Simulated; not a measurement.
Level of theory: DFT, PBEsol, scalar-relativistic, no spin polarisation; plane waves to 420 eV with PAW datasets, Γ-centred 10×10×6 mesh, 0.05 eV Gaussian smearing. The datasets are the program's generated set soft_2.

The calculation on XO, where X is one element, gave:

| Quantity | Value |
| --- | --- |
| Space group | Cccm (No. 66) at a tolerance of 0.01 Å |
| Conventional cell | a = 4.534 Å, b = 4.582 Å, c = 5.494 Å, α = 90.00°, β = 90.00°, γ = 90.00° |
| Volume | 14.27 Å³/atom |
| Band gap | zero (metallic) |
| Density of states at the Fermi level | 0.42 states/(eV·atom) |
| Formation energy from the elements (0 K, uncorrected) | -0.12 eV/atom |
| Bulk modulus (Birch–Murnaghan) | 114 GPa |
| Pressure derivative B0′ | 3.6 |

Sites: X on 4f, O on 4a.

Task: Which element is X?
A. Cd
B. Ag
C. In
D. Rh

Result: B. X is Ag, so the compound is AgO.

The chain of runs began from a cell as deposited in COD, expanded in volume. The relaxation changed the space group from C2/c to Cccm (read at 0.02 Å), so the results may not describe the measured structure. At a tolerance of 0.15 Å the relaxed cell reads as P4_2/mmc.

Wall times with 4 atoms in the input, where recorded: PBEsol fixed-volume relaxation (4 runs), 24 s each; PBEsol single point, 30 s. They ran on 4 threads (processor not recorded). Each time covers all that its run computed. The program was a development build.
